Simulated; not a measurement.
## GaIr: zone-centre modes under pressure

GaIr, Pm-3m, a = 3.020 Å. The structure is a COD entry; whether it is the stable form wasn't checked. The program: PBEsol, PAW, 420 eV, Γ-centred 14×14×14 mesh on 2 atoms, Fermi-Dirac smearing 0.15 eV; no spin polarisation. Cell and atoms are relaxed at each pressure with the symmetry kept; optical modes at Γ by linear response, in cm⁻¹, the highest.

| P (GPa) | V (Å³/atom) | ω1 |
| --- | --- | --- |
| 0 | 13.778 | 178.8 |
| 8 | 13.362 | ? |
| 25 | 12.670 | 223.0 |

Get the mode's Grüneisen parameter γ = −d ln ω/d ln V from the other rows and predict the missing frequency.

ln(V/V0) = 0.0000, -0.0307, -0.0838; a line through ln(ω/ω0) of the 2 known rows gives ω1: γ = 2.636, predicted 193.9, computed 194.8. The miss is 0.5 %, or 6 % of the shift under pressure, so a constant γ serves at that level. In a metal these frequencies hang on the mesh and smearing.

Spin–orbit coupling is left out, which can shift energies with elements as heavy as these.

Run times: 3 timed runs behind this (PBEsol phonon) took 28 to 39 s of wall time each, on one thread of Arm Neoverse V2. The hosts were shared with other jobs. The program was a development build.
